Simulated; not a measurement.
## Trial structures of ScBiO₃

ScBiO₃ was placed in 3 structures, taken from a database of computed structures, borrowed from other compounds or built from prototypes, and relaxed with PBEsol and then r2SCAN+rVV10, symmetry kept. Energies are static, from a final single point; gaps are the least over its mesh and special points. Computed values for non-magnetic cells; some structures come from databases, others from prototypes and may be hypothetical.

| start | ends in | volume (Å³/atom) | energy, r2SCAN+rVV10 (meV/atom) | gap, r2SCAN+rVV10 (eV) | shaken (PBEsol) |
| --- | --- | --- | --- | --- | --- |
| database cell R3c (10 atoms) | R3c | 13.55 | 0 | 3.53 | not tested |
| KZnF3 type (No. 221) | Pm-3m | 15.72 | 1529 | metal | falls 1415 meV |
| cubic perovskite | Pm-3m | 13.06 | 341 | 1.15 | falls 273 meV |

Energies count from the lowest cell; the last column tells what a randomly displaced small cell does when relaxed without symmetry, which tests only the distortions that fit it.

Of the symmetric cells the lowest is the one started from database cell R3c (10 atoms), which ends in R3c (No. 161), 341 meV an atom below the next (cubic perovskite). Other structures, not tried here, could lie lower.

The falls are PBEsol's, in meV an atom on the shaken cell's own mesh; a cell that falls isn't a minimum, and its place in the table may change once it distorts.

The cells in order of energy (the first three):
- database cell R3c (10 atoms): R3c, 13.55 Å³ an atom. Sc has 6 O at 2.05–2.18 Å; Bi has 6 O at 2.28–2.52 Å; O has 2 Sc at 2.05–2.18 Å and 2 Bi at 2.28–2.52 Å.
- cubic perovskite: Pm-3m, 13.06 Å³ an atom. Bi has 12 O at 2.85 Å; Sc has 6 O at 2.01 Å; O has 2 Sc at 2.01 Å and 4 Bi at 2.85 Å.
- KZnF3 type (No. 221): Pm-3m, 15.72 Å³ an atom. Sc is surrounded by 12 O at 3.03 Å; Bi is surrounded by 6 O at 2.14 Å; O is surrounded by 2 Bi at 2.14 Å and 4 Sc at 3.03 Å.

The lowest symmetric cell:
```yaml
crystal:
  lattice:
    - [2.86694, 1.65523, 4.75952]
    - [-2.86694, 1.65523, 4.75952]
    - [0.00000, -3.31045, 4.75952]
  atoms:
    - { symbol: Sc, position: [0.22139, 0.22139, 0.22139] }
    - { symbol: Sc, position: [0.72139, 0.72139, 0.72139] }
    - { symbol: Bi, position: [0.00392, 0.00392, 0.00392] }
    - { symbol: Bi, position: [0.50392, 0.50392, 0.50392] }
    - { symbol: O, position: [0.42534, 0.88203, 0.04574] }
    - { symbol: O, position: [0.38203, 0.92534, 0.54574] }
    - { symbol: O, position: [0.92534, 0.54574, 0.38203] }
    - { symbol: O, position: [0.88203, 0.04574, 0.42534] }
    - { symbol: O, position: [0.04574, 0.42534, 0.88203] }
    - { symbol: O, position: [0.54574, 0.38203, 0.92534] }
```

Spin-orbit coupling is left out; in compounds of Pb, Bi, Tl or Hg it can lower a gap by up to about 1 eV, split its edges or invert the bands.

Wall times with 5 to 10 atoms in the input: r2SCAN+rVV10 single point (3 runs), 3.5 to 17 s each; PBEsol relaxation (5 runs), 3.7 s to 6.3 min each; r2SCAN+rVV10 relaxation (3 runs), 7.1 to 80 s each. They ran on 2 to 4 threads of various AMD EPYC and Arm Neoverse processors. Launch command of the longest: `dft run input.yaml --threads 2 --pin off --max-ram 2211MiB --backend cpu --events-out ev --progress --plain --runs-dir out`. Each time covers all that its run computed. The hosts were shared, and the program was a development build.
